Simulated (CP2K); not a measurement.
# TaRu (P4/mmm) in CP2K: a series of runs

The runs below take TaRu through relaxation of cell and atoms, with PBE, LDA.

All numbers are computed with CP2K 2026.2; they aren't measurements. Logs are shortened: lines on timing, memory, paths and dates and some standing lists are left out, and cuts for length are marked.

## Step 1: The structure

The structure is tetragonal, space group P4/mmm (No. 123). Conventional cell: a = 3.053 Å, b = 3.053 Å, c = 3.389 Å, α = 90.00°, β = 90.00°, γ = 90.00°. Around Ta (site symmetry 4/mmm) lie 8 Ru at 2.74 Å and 4 Ta at 3.05 Å. Ru (site symmetry 4/mmm) has 8 Ta at 2.74 Å and 4 Ru at 3.05 Å as nearest neighbours.

## Step 2: Relaxation of cell and atoms, PBE

The input, taru_vcrelax.inp:

```
&GLOBAL
  PROJECT taru_vcrelax
  RUN_TYPE CELL_OPT
  PRINT_LEVEL LOW
&END GLOBAL
&FORCE_EVAL
  METHOD QS
  STRESS_TENSOR ANALYTICAL
  &DFT
    BASIS_SET_FILE_NAME BASIS_MOLOPT_UZH
    POTENTIAL_FILE_NAME POTENTIAL_UZH
    &MGRID
      CUTOFF 675
      REL_CUTOFF 60
      NGRIDS 5
    &END MGRID
    &QS
      METHOD GPW
      EPS_DEFAULT 1.0E-9
      EXTRAPOLATION USE_PREV_P
    &END QS
    &KPOINTS
      SCHEME MONKHORST-PACK 7 7 6
      GAMMA_CENTERED T
    &END KPOINTS
    &SCF
      SCF_GUESS ATOMIC
      EPS_SCF 1.0E-6
      MAX_SCF 100
      ADDED_MOS 16
      CHOLESKY OFF
      EPS_EIGVAL 1.0E-7
      &DIAGONALIZATION ON
        ALGORITHM STANDARD
      &END DIAGONALIZATION
      &MIXING ON
        METHOD BROYDEN_MIXING
        ALPHA 0.4
        BETA 1.5
        NBUFFER 8
      &END MIXING
      &SMEAR ON
        METHOD FERMI_DIRAC
        ELECTRONIC_TEMPERATURE [K] 580.226
      &END SMEAR
    &END SCF
    &XC
      &XC_FUNCTIONAL
        &GGA_X_PBE
        &END GGA_X_PBE
        &GGA_C_PBE
        &END GGA_C_PBE
      &END XC_FUNCTIONAL
    &END XC
    &PRINT
      &KPOINTS ON
      &END KPOINTS
      &MULLIKEN ON
        &EACH
          CELL_OPT 0
        &END EACH
        ADD_LAST NUMERIC
      &END MULLIKEN
      &MO ON
        ENERGIES T
        OCCUPATION_NUMBERS T
        &EACH
          QS_SCF 0
          CELL_OPT 0
        &END EACH
        ADD_LAST NUMERIC
      &END MO
    &END PRINT
  &END DFT
  &SUBSYS
    &CELL
      A 3.0530000000 0.0000000000 0.0000000000
      B 0.0000000000 3.0530000000 0.0000000000
      C 0.0000000000 0.0000000000 3.3890000000
      PERIODIC XYZ
    &END CELL
    &COORD
      SCALED
      Ta  0.5000000000 0.5000000000 0.5000000000
      Ru  0.0000000000 0.0000000000 0.0000000000
    &END COORD
    &KIND Ta
      BASIS_SET TZVP-MOLOPT-PBE-GTH-q13
      POTENTIAL GTH-PBE-q13
    &END KIND
    &KIND Ru
      BASIS_SET TZVP-MOLOPT-PBE-GTH-q16
      POTENTIAL GTH-PBE-q16
    &END KIND
    &PRINT
      &ATOMIC_COORDINATES ON
      &END ATOMIC_COORDINATES
      &CELL ON
      &END CELL
    &END PRINT
  &END SUBSYS
  &PRINT
    &FORCES ON
    &END FORCES
    &STRESS_TENSOR ON
    &END STRESS_TENSOR
  &END PRINT
&END FORCE_EVAL
&MOTION
  &CELL_OPT
    OPTIMIZER BFGS
    MAX_ITER 40
    MAX_FORCE [eV*angstrom^-1] 0.05
    RMS_FORCE [eV*angstrom^-1] 0.05
    MAX_DR 1.0E-2
    RMS_DR 1.0E-2
    EXTERNAL_PRESSURE [bar] 0.0
    PRESSURE_TOLERANCE [bar] 300
    KEEP_SPACE_GROUP T
  &END CELL_OPT
  &PRINT
    &TRAJECTORY ON
    &END TRAJECTORY
    &CELL ON
    &END CELL
    &FORCES ON
    &END FORCES
    &STRESS ON
    &END STRESS
    &RESTART OFF
    &END RESTART
    &RESTART_HISTORY OFF
    &END RESTART_HISTORY
  &END PRINT
&END MOTION
```

Potentials or basis: POTENTIAL_UZH Ta GTH-PBE-q13, Ru GTH-PBE-q16; TZVP-MOLOPT-PBE-GTH basis.

On the command line:

```sh
> OMP_NUM_THREADS=1 cp2k.psmp -i taru_vcrelax.inp -o taru_vcrelax.out
```

taru_vcrelax.out:

```text

 CP2K| version string:                                       CP2K version 2026.2
 CP2K| Input file name                                          taru_vcrelax.inp

 GLOBAL| Force Environment number                                              1
 GLOBAL| Basis set file name                                    BASIS_MOLOPT_UZH
 GLOBAL| Potential file name                                       POTENTIAL_UZH
 GLOBAL| MM Potential file name                                     MM_POTENTIAL
 GLOBAL| Coordinate file name                                      __STD_INPUT__
 GLOBAL| Method name                                                        CP2K
 GLOBAL| Project name                                               taru_vcrelax
 GLOBAL| Run type                                                       CELL_OPT
 GLOBAL| FFT library                                                       FFTW3
 GLOBAL| Diagonalization library                                       ScaLAPACK
[... 7 lines left out ...]
 GLOBAL| CPU model name                                                  UNKNOWN

 CELL| Volume [angstrom^3]:                                            31.588222
 CELL| Vector a [angstrom]:       3.053     0.000     0.000   |a| =     3.053000
 CELL| Vector b [angstrom]:       0.000     3.053     0.000   |b| =     3.053000
 CELL| Vector c [angstrom]:       0.000     0.000     3.389   |c| =     3.389000
 CELL| Angle (b,c), alpha [degree]:                                    90.000000
 CELL| Angle (a,c), beta  [degree]:                                    90.000000
 CELL| Angle (a,b), gamma [degree]:                                    90.000000
 CELL| Numerically orthorhombic:                                             YES
 CELL| Periodicity                                                           XYZ

 CELL_REF| Volume [angstrom^3]:                                        31.588222
 CELL_REF| Vector a [angstrom     3.053     0.000     0.000   |a| =     3.053000
 CELL_REF| Vector b [angstrom     0.000     3.053     0.000   |b| =     3.053000
 CELL_REF| Vector c [angstrom     0.000     0.000     3.389   |c| =     3.389000
 CELL_REF| Angle (b,c), alpha [degree]:                                90.000000
 CELL_REF| Angle (a,c), beta  [degree]:                                90.000000
 CELL_REF| Angle (a,b), gamma [degree]:                                90.000000
 CELL_REF| Numerically orthorhombic:                                         YES
 CELL_REF| Periodicity                                                       XYZ

[... 8 lines left out ...]
 TOTAL NUMBERS AND MAXIMUM NUMBERS

  Total number of            - Atomic kinds:                                   2
                             - Atoms:                                          2
                             - Shell sets:                                     2
                             - Shells:                                        22
                             - Primitive Cartesian functions:                 13
                             - Cartesian basis functions:                     82
                             - Spherical basis functions:                     70

  Maximum angular momentum of- Orbital basis functions:                        3
                             - Local part of the GTH pseudopotential:          2
[... 368 lines left out ...]
 *** WARNING in qs_wf_history_methods.F:805 :: Change in cell ***
 *** neighborlist: might affect quality of initial guess      ***

 [... this warning repeats ...]

 Extrapolation method: previous_p

 Number of electrons:                                                         29
 Number of occupied orbitals:                                                 15
 Number of molecular orbitals:                                                31
[... 262 lines left out ...]
 SCF WAVEFUNCTION OPTIMIZATION

  Step     Update method      Time    Convergence         Total energy    Change
  ------------------------------------------------------------------------------
     1 NoMix/Diag. 0.40E+00    3.5     0.00331870      -152.4056153483 -1.52E+02
     2 Broy./Diag. 0.40E+00    4.4     0.00027950      -152.4080588407 -2.44E-03
     3 Broy./Diag. 0.40E+00    4.3     0.00032121      -152.4060641789  1.99E-03
     4 Broy./Diag. 0.40E+00    4.4     0.00007245      -152.4052421486  8.22E-04
     5 Broy./Diag. 0.40E+00    4.3     0.00005422      -152.4051500901  9.21E-05
     6 Broy./Diag. 0.40E+00    4.4     0.00000567      -152.4052656704 -1.16E-04
     7 Broy./Diag. 0.40E+00    4.3     0.00000401      -152.4053166186 -5.09E-05
     8 Broy./Diag. 0.40E+00    4.3     0.00000132      -152.4053272573 -1.06E-05
     9 Broy./Diag. 0.40E+00    4.3     0.00000027      -152.4053244598  2.80E-06
[... 463 lines left out ...]
 OPT|
 OPT| RMS step size                                                 0.0002567956
 OPT| Convergence limit for RMS step size                           0.0100000000
 OPT| RMS step size is converged                                             YES
 OPT|
 OPT| Maximum gradient                                              0.0000118560
 OPT| Convergence limit for maximum gradient                        0.0009723453
 OPT| Maximum gradient is converged                                          YES
 OPT|
 OPT| RMS gradient                                                  0.0000049393
 OPT| Convergence limit for RMS gradient                            0.0009723453
 OPT| RMS gradient is converged                                              YES
 OPT|
 OPT| Pressure deviation [bar]                                    -52.9125794104
 OPT| Pressure tolerance [bar]                                    300.0000000000
 OPT| Pressure is converged                                                  YES
 OPT| **************************************************************************

 *******************************************************************************
 ***                    GEOMETRY OPTIMIZATION COMPLETED                      ***
 *******************************************************************************

 write_final_structure: Optimization converged, writing XYZ file gladly:
  taru_vcrelax-FINAL-1_7.xyz

 write_final_structure: Optimization converged, writing CIF file gladly:
  taru_vcrelax-FINAL-1_7.cif

 write_final_structure: Done!

                    Reevaluating energy at the minimum

 CELL| Volume [angstrom^3]:                                            31.838610
 CELL| Vector a [angstrom]:       3.072     0.000     0.000   |a| =     3.072317
 CELL| Vector b [angstrom]:       0.000     3.072     0.000   |b| =     3.072317
 CELL| Vector c [angstrom]:       0.000     0.000     3.373   |c| =     3.373044
 CELL| Angle (b,c), alpha [degree]:                                    90.000000
 CELL| Angle (a,c), beta  [degree]:                                    90.000000
 CELL| Angle (a,b), gamma [degree]:                                    90.000000
 CELL| Numerically orthorhombic:                                             YES
 CELL| Periodicity                                                           XYZ
[... 547 lines left out ...]
 MO|     30               1.537295              41.831919               0.000000
 MO|     31               1.606267              43.708736               0.000000
 MO| Sum:                                                              29.971098
 MO| E(Fermi):            0.593823 a.u.         16.158732 eV

 [... the levels of further k-points ...]

 !-----------------------------------------------------------------------------!
                     Mulliken Population Analysis

 #  Atom  Element  Kind  Atomic population                           Net charge
       1     Ta       1         12.731911                              0.268089
       2     Ru       2         16.268089                             -0.268089
 # Total charge                             29.000000                  0.000000

 !-----------------------------------------------------------------------------!

 ENERGY| Total FORCE_EVAL ( QS ) energy [hartree]           -152.405330954583150
```

It took 8.4 min on 1 thread of Arm Neoverse V2, shared host; peak memory 0.45 GiB.

What came out:

| Quantity | Value |
| --- | --- |
| Free energy | -4147.1600 eV |
| Relaxed volume | 15.92 Å³/atom |
| Relaxed cell | a = 3.072 Å, b = 3.072 Å, c = 3.373 Å, α = 90.00°, β = 90.00°, γ = 90.00° |
| Space group after relaxing (to 0.05 Å) | P4/mmm (No. 123) |
| Energy gained by relaxing | 1.6 meV/atom |
| Ionic steps | 9 |
| Pressure after relaxing | 0.0 GPa |
| Band gap on the k mesh | none (metal or under the smearing width) |
| Mulliken charges | Ta +0.27; Ru -0.27 e |

The path:
| step | energy change (eV) | largest force (eV/Å) | volume (Å³) |
| --- | --- | --- | --- |
| 1 | 0.0000 | 0.0000 | 31.59 |
| 2 | -0.0007 | 0.0000 | 31.63 |
| 3 | -0.0026 | 0.0000 | 31.88 |
| 4 | -0.0027 | 0.0000 | 31.89 |
| 5 | -0.0031 | 0.0000 | 31.90 |
| 6 | -0.0032 | 0.0000 | 31.87 |
| 7 | -0.0033 | 0.0000 | 31.84 |
| 8 | -0.0033 | 0.0000 | 31.84 |
| 9 | -0.0033 | 0.0000 | 31.84 |

Final structure:
```cif
data_structure
_symmetry_space_group_name_H-M 'P 1'
_symmetry_Int_Tables_number 1
_cell_length_a 3.0723
_cell_length_b 3.0723
_cell_length_c 3.3730
_cell_angle_alpha 90.000
_cell_angle_beta 90.000
_cell_angle_gamma 90.000
_cell_volume 31.84
loop_
_atom_site_label
_atom_site_type_symbol
_atom_site_fract_x
_atom_site_fract_y
_atom_site_fract_z
_atom_site_occupancy
Ta1 Ta 0.50000 0.50000 0.50000 1
Ru1 Ru 0.00000 0.00000 0.00000 1
```

Caveat: Mulliken charges move with the basis; the basis of atomic orbitals isn't converged, which shifts pressures, moduli and gaps.

(Continued in part 2 of 2.)
